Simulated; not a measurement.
# How the vibrations of ScGa3 change with volume

The calculation used an electronic-structure code, DFT LDA, scalar-relativistic, plane waves, PAW. Cutoff 420 eV, 10×10×10 k-points (Γ-centred), Fermi-Dirac smearing of 0.15 eV. No spin polarisation. Phonons by linear response, acoustic sum rule imposed.

Relaxed structure:
```xyz
4
Lattice="3.9991 0.0000 0.0000 0.0000 3.9991 0.0000 0.0000 0.0000 3.9991" Properties=species:S:1:pos:R:3 pbc="T T T"
Sc    0.0000    0.0000    0.0000
Ga    0.0000    1.9995    1.9995
Ga    1.9995    0.0000    1.9995
Ga    1.9995    1.9995    0.0000
```

In a metal, frequencies depend on the k mesh and the smearing, soft modes most.

Cells at 0.98 and 1.02 times the equilibrium volume were relaxed in shape and atoms as far as symmetry leaves them free; γ = −d ln ν / d ln V, modes matched by rank.

Question: Give the optical frequencies at Γ (cm⁻¹) at the three volumes and the mode Grüneisen parameters.

Answer:
| 0.98 V | V | 1.02 V | γ | degeneracy |
| --- | --- | --- | --- | --- |
| 142 | 136 | 131 | 2.10 | 3 |
| 142 | 137 | 132 | 1.81 | 3 |
| 273 | 263 | 254 | 1.80 | 3 |

Question: What pressures hold the two strained cells, and what bulk modulus follows?

Answer: 1.92 GPa at 0.98 V and -1.72 GPa at 1.02 V, so B = −dP/d ln V ≈ 91 GPa.

Wall-clock times, where recorded: LDA single point (2 runs, 4 atoms), 5.2 to 5.6 s each; LDA cell relaxation (4 atoms), 25 s; LDA phonon run (3 runs), 2.5 to 3 min each. They ran on one thread of Arm Neoverse V2. Each time covers all that its run computed. The hosts were shared, and the program was a development build.
